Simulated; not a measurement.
**Si2Ni: equation of state with r2SCAN**

Si2Ni:

```
Ni Si
1.0
     0.00000    2.70300    2.70300
     2.70300    0.00000    2.70300
     2.70300    2.70300    0.00000
Ni Si
1 2
Direct
  0.00000 0.00000 0.00000
  0.75000 0.75000 0.75000
  0.25000 0.25000 0.25000
```

```json
{"Program": "unnamed code", "Task": "equation of state", "Functional": "r2SCAN", "Potentials or basis": "all-electron LAPW, scalar-relativistic", "Basis error allowed": "0.002 eV/atom", "k mesh": "9 × 9 × 9", "Occupations": "fermi-dirac, width 0.05 eV", "Spin": "collinear spin, ferromagnetic start", "Starting moments": "[1.0, 0.0, 0.0] μB"}
```

| Item | Value |
| --- | --- |
| Equilibrium volume | 13.04 Å³/atom |
| Bulk modulus | 153 GPa |
| Pressure derivative of the bulk modulus | 4.3 (rough: it moves with the points fitted) |

Energy against volume, from the lowest point:
| volume (Å³/atom) | energy (meV/atom) |
| --- | --- |
| 12.376 | 16.89 |
| 12.639 | 5.42 |
| 12.902 | 0.05 |
| 13.166 | 0.00 |
| 13.429 | 4.72 |
| 13.692 | 13.81 |
| 13.956 | 26.84 |

All runs of the series together: 110 s on 4 threads of Arm Neoverse V1, on a shared host.

Caveat: the starting moments weren't kept.
